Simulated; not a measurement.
## YSb: the effect of functional

YSb:

```
Sb Y
1.0
     0.00000    3.03182    3.03182
     3.03182    0.00000    3.03182
     3.03182    3.03182    0.00000
Sb Y
1 1
Direct
  0.00000 0.00000 0.00000
  0.50000 0.50000 0.50000
```

The cell isn't the ideal one: volume scaled by 0.94.

Alike in all runs:

| Property | Result |
| --- | --- |
| Program | unnamed code |
| Task | single point |
| Potentials or basis | built-in PAW |
| k mesh | 8 × 8 × 8 |
| Occupations | fermi-dirac, width 0.05 eV |
| Spin | no spin polarisation |

Question: One run gave: pressure 1.9 GPa. Which functional did it use?
A. LDA
B. PBEsol
C. r2SCAN

Answer: B.

```csv
functional,cutoff,pressure (GPa)
LDA,420 eV (not typed: the program's choice for these potentials),-0.1
PBEsol,420 eV (not typed: the program's choice for these potentials),1.9
r2SCAN,500 eV (not typed: the program's choice for these potentials),5.2
```

Caveats: the PAW data sets come from PBE, with cores solved anew for the run's functional, which leaves a small shift of forces and pressure.

Cost: 3 timed runs behind this (inputs of 2 atoms) took 0.67 to 3.5 s of wall time each, on 1 to 2 threads of Intel Xeon 6975P-C (Granite Rapids) or Intel Xeon at 2.3 GHz. The hosts were shared with other jobs. The program was a development build.
